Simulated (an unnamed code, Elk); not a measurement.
Core levels of Te₂Rh

```
CELL_PARAMETERS angstrom
3.92000 0.00000 0.00000
-1.96000 3.39482 0.00000
0.00000 0.00000 5.41000
ATOMIC_POSITIONS crystal
Te 0.33333 0.66667 0.25000
Te 0.66667 0.33333 0.75000
Rh 0.00000 0.00000 0.00000
```

Atoms are numbered in the order listed.

The cell is COD entry 9009118, as deposited and not checked against the literature; nothing was relaxed. Its inner coordinates are ideal values, not refined ones.

Spin polarisation is left out, and whether a magnetic state lies lower isn't shown here.

All numbers below come from DFT, PBE, all-electron APW+lo, Dirac cores, scalar-relativistic bands (Elk 11.2.3 with local patches).

Numerical set-up: a Γ-centred 10×10×6 k mesh, Fermi–Dirac smearing of 0.0816 eV, R·Kmax = 8 on the mean sphere radius, lmax = 10, no spin polarisation; the unnamed code's LAPW agrees with Elk's plain run of this crystal in finding no gap (where the two part, Elk's levels and gaps are left out).

Levels are Kohn–Sham eigenvalues in eV below the Fermi level. Cores are solved by the Dirac equation on point nuclei, without Breit or QED terms; the bands are scalar-relativistic. These are initial-state values: measured binding energies are usually larger (except deep s levels of the heaviest atoms), while splittings and shifts carry over better.

Te1 (sphere radius 2.29 bohr, 48.96 e inside): 1s 31602.5, 2s 4840.8, 2p1/2 4535.0, 2p3/2 4260.5, 3s 959.66, 3p1/2 833.98, 3p3/2 782.81, 3d3/2 561.20, 3d5/2 550.50, 4s 159.60, 4p1/2 116.42, 4p3/2 106.71

Task: List the core levels of Rh3.

Result: 1s 23022.6, 2s 3333.6, 2p1/2 3086.1, 2p3/2 2941.5, 3s 592.36, 3p1/2 495.51, 3p3/2 470.63, 3d3/2 299.24, 3d5/2 294.33.

Task: What are the spin–orbit splittings of the core shells of Te1?

Result: 2p 274.5 eV, 3p 51.2 eV, 3d 10.7 eV, 4p 9.7 eV.

Wall times with 3 atoms in the input: unnamed code, 77 s, on one thread (processor not recorded). The unnamed code was a development build.
